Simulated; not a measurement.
Runs of the program on CaF2 (Fluorite). The structure is cubic, space group Fm-3m (No. 225). The conventional cell has a = 5.462 Å, b = 5.462 Å, c = 5.462 Å, α = 90.00°, β = 90.00°, γ = 90.00°. Around Ca (site symmetry m-3m) lie 8 F at 2.37 Å. F (site symmetry -43m) has 4 Ca at 2.37 Å as nearest neighbours.

```tsv
task	level	cell	k mesh	smearing	points for each segment of the path	atoms under strain	gap on the mesh (eV)	pressure (GPa)	relaxed volume (Å³/atom)
band structure	PBEsol	as given	8 × 8 × 8	fermi-dirac 0.05 eV	14	-	7.11	-1.9	-
elastic constants	PBEsol	as given	6 × 6 × 6	fixed	-	clamped	7.11	-1.9	-
single point	revPBE	as given	8 × 8 × 8	gaussian 0.01 eV	-	-	(a)	5.4	-
electron localisation function	PBEsol	as given	8 × 8 × 8	tetrahedron	-	-	7.11	-1.9	-
Born charges and dielectric tensor	PBEsol	as given	8 × 8 × 8	fixed	-	-	7.11	-	-
relaxation of cell and atoms	PBEsol	relaxed	8 × 8 × 8	fermi-dirac 0.05 eV	-	-	7.25	0.0	13.27
density of states	LDA	as given	8 × 8 × 8	gaussian 0.01 eV	-	-	6.93	-6.5	-
relaxation of cell and atoms	LDA	relaxed	8 × 8 × 8	fermi-dirac 0.05 eV	-	-	7.38	0.0	(b)
band structure	PBEsol+D4	as given	8 × 8 × 8	fermi-dirac 0.1 eV	14	-	7.11	-2.6	-
phonons	PBEsol	as given	6 × 6 × 6	fixed	-	-	7.11	-	-
band structure	LDA	as given	8 × 8 × 8	fermi-dirac 0.05 eV	14	-	6.93	-6.5	-
single point	LDA	as given	8 × 8 × 8	gaussian 0.05 eV	-	-	6.93	-6.5	-
```

Alike in all rows: potentials or basis built-in PAW; no spin polarisation; cutoff (eV) 420.

Problem. Estimate the missing entries.

Solution. (a) 7.59; (b) 12.59.

Caveats: the PAW data sets come from PBE, with cores solved anew for the run's functional, which leaves a small shift of forces and pressure; the plane-wave basis is chosen anew once the cell has moved, so the energies of steps on either side of that aren't comparable (some runs); with tetrahedron occupations forces and stress needn't match the slope of the energy (some runs).

A k mesh can miss the band edges.

Runs at the PBE level aren't shown here.

Time and hardware: 12 timed runs behind this needed 0.73 to 8.5 s of wall time each (median 2 s), on 2 threads of Arm Neoverse V1. Of these: LDA single point (3 atoms), 0.73 s; PBEsol band structure (3 atoms), 1.9 s; LDA band structure (3 atoms), 2 s; PBEsol cell relaxation (3 atoms), 3.5 s; PBEsol elastic-constant run (3 atoms), 3.9 s; PBEsol phonon run, 8.5 s. Launch command: `dft run input.yaml --threads 2 --pin off --max-ram 5632MiB --backend cpu --events-out ev --progress --plain --runs-dir out`. The times give a sense of scale, and aren't a controlled comparison. The hosts were shared with other jobs. The program was a development build.
